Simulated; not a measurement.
# NaTiO2 (R-3m) in the unnamed code: band structure with HSE06

Aim: the band structure of NaTiO2 with HSE06.

All numbers are computed with the unnamed code; they aren't measurements. Logs are shortened: lines on timing, memory, paths and dates and some standing lists are left out, and cuts for length are marked.

## 1. Starting point

The structure is trigonal, space group R-3m (No. 166). Conventional cell: a = 3.013 Å, b = 3.013 Å, c = 16.197 Å, α = 90.00°, β = 90.00°, γ = 120.00°. Around Ti (site symmetry -3m) lie 6 O at 2.07 Å. Around Na (site symmetry -3m) lie 6 O at 2.35 Å. O (site symmetry 3m) has 3 Ti at 2.07 Å and 3 Na at 2.35 Å as nearest neighbours.

The cell comes from a database or a generator and needn't be the stable form of this composition.

## 2. Band structure, HSE06

The input, input:

```
crystal:
  lattice:
    - [1.50659145, 0.8698309792, 5.3990454898]
    - [-1.50659145, 0.8698309792, 5.3990454898]
    - [0.0, -1.7396619584, 5.3990454898]
  atoms:
    - { symbol: Ti, position: [0.5, 0.5, 0.5] }
    - { symbol: Na, position: [0.0, 0.0, 0.0] }
    - { symbol: O, position: [0.23619639, 0.23619639, 0.23619639] }
    - { symbol: O, position: [0.76380361, 0.76380361, 0.76380361] }
hamiltonian:
  xc: hse06
  pseudopotentials: { kind: paw }
kpoints:
  mp_grid: { grid: [8, 8, 8] }
  band_path:
    path:
      - [[0.0, 0.0, 0.0], [0.5, 0.0, 0.0], [0.5, 0.1839705871, -0.1839705871]]
      - [[0.8160294129, 0.5, 0.1839705871], [0.5, 0.5, 0.5], [0.0, 0.0, 0.0], [0.3419852936, 0.0, -0.3419852936]]
      - [[0.6580147064, 0.3419852936, 0.0], [0.5, 0.5, 0.0], [0.6580147064, 0.6580147064, 0.1839705871], [0.5, 0.5, 0.5]]
      - [[0.5, 0.0, 0.0], [0.8160294129, 0.3419852936, 0.3419852936]]
    npoints: 4
scf:
  occupations: { method: fermi_dirac, width: 0.05 }
  n_extra_bands: 10
output:
  forces: true
  stress: true
  eigenvalues: true
  fatbands: false
  write_density: true
  write_potential: true
  elf: true
  volumetric_format: npy
```

Potentials or basis: unnamed-code PAW.

What it wrote:

```text
Warning: output.stress: scf.convergence.dr2_threshold = 1e-7 eV (the SCF's general default) is looser than the 4e-10 eV advised for a printed stress (1e-10 eV for each atom of the cell: 4). What an SCF threshold leaves in a stress goes as its square root, and in the free energy as the threshold itself, and one threshold admits the most on a small cell: of the crystals measured, under no hybrid functional and no lock of the moments, on runs that ended without the residual-converged pass, on stresses that held no estimate of that error, the worst erred by over 100 MPa in a component at 1e-7 eV an atom and by under 5 at 1e-10. Set scf.convergence.dr2_threshold to 4e-10 eV or tighter. The threshold is an SCF's pass mark: one that does not reach it within its budget of iterations ends unconverged, or closes short of it on a stop that the run arms, and scf.convergence.dr2_threshold's page says what that costs each kind of run
Warning: output.stress: scf.exx.energy_threshold = 1e-6 eV is looser than the 4e-8 eV advised for a stress under a hybrid functional (1e-8 eV for each atom of the cell: 4). Every SCF of the exchange loop can meet its threshold on dr2 while the loop round them stops early: no threshold on dr2 bounds what that leaves in the stress. Set scf.exx.energy_threshold to 4e-8 eV or tighter. The threshold is the loop's pass mark: a loop that does not reach it within its budget of cycles ends unconverged, and scf.exx.energy_threshold's page has the law
basis.fft_grid_basis auto: the FFT boxes are laid along the combinations [[1, -1, 0], [0, 1, 0], [0, -1, 1]] of the cell's own vectors, 3.013, 5.672 and 3.013 Å long. The dense box has 24×40×24 points. Along the cell's own vectors, as sized, it would have 40×40×40, 2.78 times as many. Of the 12 symmetry operations that the crystal satisfies within crystal.symmetry.tolerance (time reversal apart; of a slab, those that keep its plane) the dense box along the cell's own vectors carries 12, and the one as laid loses 8 of those. basis.fft_grid_basis: typed keeps the cell's own vectors: state it where this run's energies or levels are differenced outside the engine with another run's, or held beside a run that keeps those vectors. Those combinations have planes normal to reciprocal vector 3, as the cell's own vectors have. Each planar average written beside output.write_density, output.write_potential has a row for each plane of the box: 24. The volumetric files lie along those combinations, not along the cell's own vectors: a cube or XSF file states them, and fields.json those of NumPy files.
scf.n_extra_bands = 10 over 17 filled bands (N_el = 33.0): the run solves 27 bands
GPUs: using 1 of 1 available (devices: 1).
Engine: dft, x86_64-unknown-linux-gnu
Pseudopotentials: kind: paw
Pseudopotential: Ti, paw, valence charge 12, recommended cutoff 420 eV (normal), Ti.paw
Pseudopotential: Na, paw, valence charge 9, recommended cutoff 420 eV (normal), Na.paw
Pseudopotential: O, paw, valence charge 6, recommended cutoff 420 eV (normal), O.paw
Functional definition: HSE06
  parameter a = 0.25
  parameter omega = 0.11/bohr
  exchange = pbe_x - a*pbe_x_sr(omega) + a*exact_x_sr(omega)
  correlation = pbe_c
device memory: the entry about to start is reckoned to put 1.3 GiB on a device that reports 38.2 GiB free (of which the cap on the GPU budget leaves the run 18.0 GiB)
GPU FFT provider: cuFFT
GPU libraries: cuBLAS 13.8.2, cuFFT 12.4.0, cuSOLVER 12.3.4
Crystal: 4 atoms, lattice volume = 42.452 Å³
Basis set: ecut = 420 eV, 799 PW (Γ), FFT grids on a1−a2, a2, −a2+a3, exchange–correlation on 48×80×48 points (8 copies of the dense FFT grid, shifted against one another)
Bands: 27, of which v1, the nominal top of the filled ones, is band 17 counted from 1 (16 counted from 0)
Symmetry: 12 space group operations
Space group: R-3m (ITA 166), of the structure as read, at distance tolerance 3.5e-5 Å
k-points: 65 of 512
Non-local potential: Ti, projectors of the file, l = 0: 3, l = 1: 2, l = 2: 3, l = 3: 1
Non-local potential: Na, projectors of the file, l = 0: 3, l = 1: 2, l = 2: 1
Non-local potential: O, projectors of the file, l = 0: 2, l = 1: 2, l = 2: 1
PAW form: soft (Blöchl's): semilocal exchange-correlation on the pseudo side does not see the compensation charge
PAW frozen core: Ti, regenerated for the run's functional, and the local potential with it (the file was generated under x = pbe(κ = 0.804, μ = 0.2195149727645171), c = pbe(β = 0.06672455060314922))
PAW frozen core: Na, regenerated for the run's functional, and the local potential with it (the file was generated under x = pbe(κ = 0.804, μ = 0.2195149727645171), c = pbe(β = 0.06672455060314922))
PAW frozen core: O, regenerated for the run's functional, and the local potential with it (the file was generated under x = pbe(κ = 0.804, μ = 0.2195149727645171), c = pbe(β = 0.06672455060314922))
PAW one-centre angular grid: Ti, 590 points (default); XC on 64 Gauss nodes
PAW one-centre angular grid: Na, 110 points (default); XC on 96 Gauss nodes
PAW one-centre angular grid: O, 110 points (default); XC on 96 Gauss nodes
Initial density: superposition of atomic densities (neutral atoms: chi_scale 0, normalization atom), corrected by the library's trained network
Initial wavefunctions: pseudopotential atomic-orbital guess
GPU buffer pool allocated for 23040 grid points (all kernels)
GPU transforms: local potential and band sums: pruned to the plane-wave sphere, on 24×40×24
Functional: x = pbe(κ = 0.804, μ = 0.2195149727645171), c = pbe(β = 0.06672455060314922), warm-up for x = pbe(κ = 0.804, μ = 0.2195149727645171) + 0.25 (exact − pbe) at short range (hse, ω = 0.20786987370883472 Å⁻¹), c = pbe(β = 0.06672455060314922); HSE06 as pw.x's `hse` composes it (authors' and Libxc's form: `xc: wpbeh`)
SCF iter   1: F=—  HF=-5125.761837 eV  |F-HF|=—  |Δ(HF+E_count)|=         —  Δρ=3.50e-3  dr2=4.47e-3  ethr=1.77e-3  ⟨swp⟩=8.5  Hψ=7445  notcnv=0
preconditioner: auto → Kerker (q_TF=auto, 2.616 Å⁻¹)  [metal: Δε(μ)=0.049 eV  Ē_g=19.309 eV  σ=0.050 eV  W_gap=0.23  n_scr=16 (ndim 8)  ℏωp=27.3 eV  f_vac=0.034  D(μ)=2.14/eV (n_scr^D=22)]
SCF iter   2: F=—  HF=-5125.761591 eV  |F-HF|=—  |Δ(HF+E_count)|=   2.47e-4  Δρ=1.88e-3  dr2=2.16e-3  ethr=1.36e-5  ⟨swp⟩=4.7  Hψ=3510  notcnv=0  defer=36
SCF iter   3: F=—  HF=-5125.761301 eV  |F-HF|=—  |Δ(HF+E_count)|=   2.90e-4  Δρ=1.02e-3  dr2=6.17e-4  ethr=6.55e-6  ⟨swp⟩=3.7  Hψ=3497  notcnv=0  defer=13
SCF iter   4: F=—  HF=-5125.761165 eV  |F-HF|=—  |Δ(HF+E_count)|=   1.36e-4  Δρ=3.88e-4  dr2=1.87e-4  ethr=1.87e-6  ⟨swp⟩=3.3  Hψ=3291  notcnv=0  defer=5
SCF iter   5: F=—  HF=-5125.761119 eV  |F-HF|=—  |Δ(HF+E_count)|=   4.61e-5  Δρ=1.68e-4  dr2=2.14e-5  ethr=5.68e-7  ⟨swp⟩=3.0  Hψ=3016  notcnv=0  defer=4
SCF iter   6: F=—  HF=-5125.761115 eV  |F-HF|=—  |Δ(HF+E_count)|=   3.96e-6  Δρ=6.79e-5  dr2=2.30e-6  ethr=6.50e-8  ⟨swp⟩=3.0  Hψ=3274  notcnv=0
iter 7 solved again at ethr=3.32e-10 eV; its pass at ethr=6.98e-9 eV (dr2=1.10e-7 eV) is discarded
SCF iter   7: F=—  HF=-5125.761116 eV  |F-HF|=—  |Δ(HF+E_count)|=   6.50e-7  Δρ=1.69e-5  dr2=1.11e-7  ethr=3.32e-10  ⟨swp⟩=2.8  Hψ=6206  notcnv=0
[... 24 lines left out ...]
SCF iter   8: F=-5124.819223 eV  HF=-5124.819223 eV  |F-HF|=8.12e-8  |Δ(HF+E_count)|=   6.04e-6  Δρ=3.14e-5  dr2=2.22e-6  ethr=6.11e-8  ⟨swp⟩=3.9  Hψ=3566  notcnv=0  defer=2
SCF 2 stopped early in 8 iterations: F = -5124.819223 eV  dr2 = 2.22e-6
  Residual-converged pass: ⟨swp⟩=4.0  Hψ=4195  notcnv=0  max |occ|·‖R‖ = 6.6e-6 eV (tolerance 6.7e-6 eV)  dr2=2.22e-6  dr2_onsite=9.61e-9  max |Δocc| = 8.9e-9
hybrid outer 1: dexx = +1.572e-2 eV, tail = 4.47e-5 eV
GPU FFT provider: cuFFT
GPU libraries: cuBLAS 13.8.2, cuFFT 12.4.0, cuSOLVER 12.3.4
GPU buffer pool allocated for 23040 grid points (all kernels)
GPU transforms: local potential and band sums: pruned to the plane-wave sphere, on 24×40×24
Exchange kernel: α = 0.2500, screened, ω = 0.2079 Å⁻¹, Wigner–Seitz truncation, v(0) = 1046.7892 eV·Å³, q-mesh 8×8×8, nearest image of the exchange supercell L = 24.11 Å, pair-density grid 18×40×18, without the augmentation charges, whose exchange is taken in its separable form by FFT convolution over the k-point mesh (the finest that the files' search goes to), smooth part of the exact exchange by density-matrix convolution in up to 8.25 GiB of GPU memory as planned if the GPU has room (build and FFT work areas not counted)
Frozen-core exchange: fock
SCF iter   1: F=—  HF=-5124.818671 eV  |F-HF|=—  |Δ(HF+E_count)|=         —  Δρ=6.97e-5  dr2=1.94e-6  ethr=6.77e-7  ⟨swp⟩=4.8  Hψ=4477  notcnv=0
preconditioner: auto → Kerker (q_TF=auto, 2.616 Å⁻¹)  [metal: Δε(μ)=0.047 eV  Ē_g=21.894 eV  σ=0.050 eV  W_gap=0.23  n_scr=16 (ndim 8)  ℏωp=27.3 eV  f_vac=0.038  D(μ)=1.56/eV (n_scr^D=16)]
SCF iter   2: F=—  HF=-5124.818670 eV  |F-HF|=—  |Δ(HF+E_count)|=   2.60e-7  Δρ=2.41e-5  dr2=2.75e-7  ethr=4.14e-9  ⟨swp⟩=3.0  Hψ=3740  notcnv=0
SCF iter   3: F=—  HF=-5124.818672 eV  |F-HF|=—  |Δ(HF+E_count)|=   1.15e-6  Δρ=1.86e-5  dr2=8.01e-8  ethr=3.08e-10  ⟨swp⟩=4.6  Hψ=4472  notcnv=0  defer=14
SCF iter   4: F=—  HF=-5124.818672 eV  |F-HF|=—  |Δ(HF+E_count)|=   2.58e-8  Δρ=6.07e-6  dr2=3.53e-8  ethr=2.16e-10  ⟨swp⟩=2.4  Hψ=2924  notcnv=0  defer=2
SCF iter   5: F=—  HF=-5124.818672 eV  |F-HF|=—  |Δ(HF+E_count)|=   7.69e-8  Δρ=7.06e-6  dr2=1.59e-8  ethr=3.32e-11  ⟨swp⟩=4.6  Hψ=4572  notcnv=0  defer=25
SCF iter   6: F=—  HF=-5124.818672 eV  |F-HF|=—  |Δ(HF+E_count)|=   1.76e-8  Δρ=4.17e-6  dr2=5.10e-9  ethr=2.58e-11  ⟨swp⟩=4.1  Hψ=3182  notcnv=0  defer=29
SCF iter   7: F=-5124.818672 eV  HF=-5124.818672 eV  |F-HF|=1.31e-10  |Δ(HF+E_count)|=   5.35e-9  Δρ=7.92e-7  dr2=4.03e-10  ethr=1.09e-11  ⟨swp⟩=3.9  Hψ=3348  notcnv=0  defer=22
SCF 3 converged in 7 iterations: F = -5124.818672 eV  dr2 = 4.03e-10
  Residual-converged pass: ⟨swp⟩=3.1  Hψ=3711  notcnv=0  max |occ|·‖R‖ = 2.5e-7 eV (tolerance 2.7e-7 eV)  dr2=4.08e-10  dr2_onsite=1.57e-11  max |Δocc| = 9.5e-13
hybrid outer 2: dexx = +1.485e-6 eV, tail = 1.61e-8 eV, Δε = 3.07e-3 eV (about 7.86e-5 eV left of the loop's levels), ΔF = 1.41e-3 eV/Å (tail 3.91e-4)
device memory: the entry about to start is reckoned to put 0.5 GiB on a device that reports 39.9 GiB free (of which the cap on the GPU budget leaves the run 18.0 GiB)
NSCF: frozen V_eff on 40 k-points, pencils in batches of 32, up to order 120
hybrid SCF converged: 2 outer / 15 inner (+10 warm-up), last move |dexx| = 1.49e-6 eV, tail = 1.61e-8 eV
Stability not checked: this state was not tested for a lower state beside it, because the functional holds exact exchange (a hybrid, or Hartree-Fock), whose exchange loop this test does not read (fock_operator; see scf.lower_state_search)
Free energy (F): -5124.818671 eV
Frozen-core exchange: fock
Harris-Foulkes:  -5124.818671 eV  (|F-HF|=1.31e-10)
Internal energy: -5124.806107 eV  (E = F + TS)
E sigma→0 (E₀):  -5124.812389 eV
Entropy (-TS):   -0.012564 eV (-3.141 meV/atom)
Fermi energy:    11.974657 eV
--- Per-component energies (eV) ---
  E_band       = -417.181646
  E_kinetic    = 748.849462
  E_local      = -2502.293407  (includes V_loc(G=0)·N_el)
  E_nonlocal   = 212.753097
  E_hartree    = 923.181687
  E_xc         = -230.800025
  E_vxc        = -290.408978  (∫ρ·V_xc dr)
  E_exx        = -121.505716  (= α·E_x^exact, valence–valence)
  E_paw        = -1558.726126  (= ΣΔE_a)
  E_vpaw       = -189.438999  (= ΣTr[D̂ρ^β])
  E_aug_tail   = 0.005023  (compensation charges beyond the density's cutoff)
  E_ewald      = -2596.010933
  E_core_change = -0.259170  (= ΣΔE_core)
  E_smearing   = -0.012564  (= −TS)
  E_closure    = 0.000001  (closes the sum)
  Σ components = -5124.818671   (vs F -5124.818671, Δ=-9.09e-13)
--- Forces (eV/Å), atoms counted from 1 ---
  atom   1  Ti     0.00000000    -0.00000000     0.00000000
  atom   2  Na     0.00000000     0.00000000     0.00000000
  atom   3  O      0.00000000    -0.00000000    -0.08539649
  atom   4  O     -0.00000000     0.00000000     0.08539649
  max |Σ_I F_I| component: 4.63e-18 eV/Å
--- Stress (GPa, compression-positive) ---
       -6.560404       0.000000       0.000000
        0.000000      -6.560404      -0.000000
        0.000000      -0.000000       1.310349
  P = ⅓ Tr σ = -3.9368 GPa (-39.368 kbar)
--- Band table (eV; the first three rows and the last of 65) ---
  k-point 0: bands = ["-51.6437", "-45.4106", "-26.2855", "-26.0903", "-26.0903", "-15.6638", "-15.5100", "-15.5100", "-11.4535", "-10.0652", "2.6955", "4.6643", "4.6643", "6.4728", "6.9657", "6.9657", "12.4330", "12.4330", "13.0764", "14.3834", "15.5942", "15.5942", "18.3381", "20.6444", "26.5171", "28.4146", "28.4146"]
  k-point 1: bands = ["-51.6339", "-45.4073", "-26.2651", "-26.1736", "-26.1063", "-15.6496", "-15.5508", "-15.5172", "-11.2710", "-10.1233", "2.9671", "4.3543", "4.7467", "6.1905", "6.6334", "6.7340", "12.3200", "12.7092", "13.1430", "14.8590", "15.5133", "15.6070", "19.1962", "20.8163", "25.6179", "26.9858", "28.7375"]
  k-point 2: bands = ["-51.6102", "-45.3994", "-26.3714", "-26.2140", "-26.1449", "-15.6477", "-15.6114", "-15.5345", "-10.8530", "-10.2343", "3.5235", "4.0586", "4.7403", "4.8968", "6.3124", "6.5361", "11.9155", "13.2717", "13.4504", "14.8748", "15.6967", "16.9364", "20.0867", "21.4950", "24.2624", "25.4079", "28.6248"]
  k-point 64: bands = ["-51.6436", "-45.4106", "-26.2845", "-26.0902", "-26.0902", "-15.6906", "-15.5100", "-15.5100", "-11.2104", "-10.3149", "3.4894", "4.7067", "4.7067", "5.2353", "6.8915", "6.8915", "12.4444", "12.4444", "13.1005", "15.6445", "15.6445", "16.3059", "17.0547", "19.8878", "26.7632", "27.6440", "27.6440"]
```

Run time: 4.6 min. Hardware: 1 × NVIDIA H100 80GB HBM3 with 2 threads of AMD EPYC 7R13 (Zen 3), shared host; peak memory 5 GiB.

What came out:

```
Free energy            : -5124.8187 eV
Pressure               : -3.9 GPa
Largest force          : 0.085 eV/Å
Band gap on the k mesh : none (metal or under the smearing width)
```

Forces in eV/Å, atoms in the order of the input:
```
Ti   0.000  0.000  0.000
Na   0.000  0.000  0.000
O    0.000  0.000 -0.085
O    0.000  0.000  0.085
```

Stress tensor (GPa, compression positive):
```
-6.56  0.00  0.00
 0.00 -6.56  0.00
 0.00  0.00  1.31
```

Levels at the corners of the path, in eV from the Fermi level:
| point | band 12 | band 13 | band 14 | band 15 | band 16 | band 17 | band 18 | band 19 | band 20 | band 21 |
| --- | --- | --- | --- | --- | --- | --- | --- | --- | --- | --- |
| Γ | -7.31 | -7.31 | -5.50 | -5.01 | -5.01 | 0.46 | 0.46 | 1.10 | 2.41 | 3.62 |
| L | -7.83 | -7.28 | -7.09 | -6.35 | -5.91 | -0.69 | 1.95 | 1.96 | 3.79 | 3.97 |
| B1 | -8.19 | -7.71 | -6.92 | -6.74 | -6.37 | 0.75 | 1.17 | 1.47 | 3.80 | 3.82 |
| B | -8.19 | -7.71 | -6.92 | -6.74 | -6.37 | 0.75 | 1.17 | 1.47 | 3.80 | 3.82 |
| Z | -7.27 | -7.27 | -6.74 | -5.08 | -5.08 | 0.47 | 0.47 | 1.13 | 3.67 | 3.67 |
| Γ | -7.31 | -7.31 | -5.50 | -5.01 | -5.01 | 0.46 | 0.46 | 1.10 | 2.41 | 3.62 |
| X | -8.09 | -7.79 | -6.87 | -6.77 | -6.41 | 0.79 | 1.28 | 1.35 | 3.80 | 3.82 |
| Q | -8.09 | -7.79 | -6.87 | -6.77 | -6.41 | 0.79 | 1.28 | 1.35 | 3.80 | 3.82 |
| F | -7.91 | -7.08 | -6.96 | -6.09 | -5.92 | -0.97 | 1.95 | 1.98 | 4.00 | 4.00 |
| P1 | -7.93 | -7.08 | -7.00 | -6.12 | -5.92 | -0.91 | 1.94 | 1.95 | 3.86 | 3.99 |
| Z | -7.27 | -7.27 | -6.74 | -5.08 | -5.08 | 0.47 | 0.47 | 1.13 | 3.67 | 3.67 |
| L | -7.83 | -7.28 | -7.09 | -6.35 | -5.91 | -0.69 | 1.95 | 1.96 | 3.79 | 3.97 |
| P | -7.93 | -7.08 | -7.00 | -6.12 | -5.92 | -0.91 | 1.94 | 1.95 | 3.86 | 3.99 |

Caveat: the pressure holds a Pulay correction of +0.4 GPa for the finite cutoff; an odd number of electrons without spin polarisation forces a metal; a magnetic or distorted state may lie lower; the PAW data sets come from PBE, with cores solved anew for the run's functional, which leaves a small shift of forces and pressure; the thresholds are loose for stress.
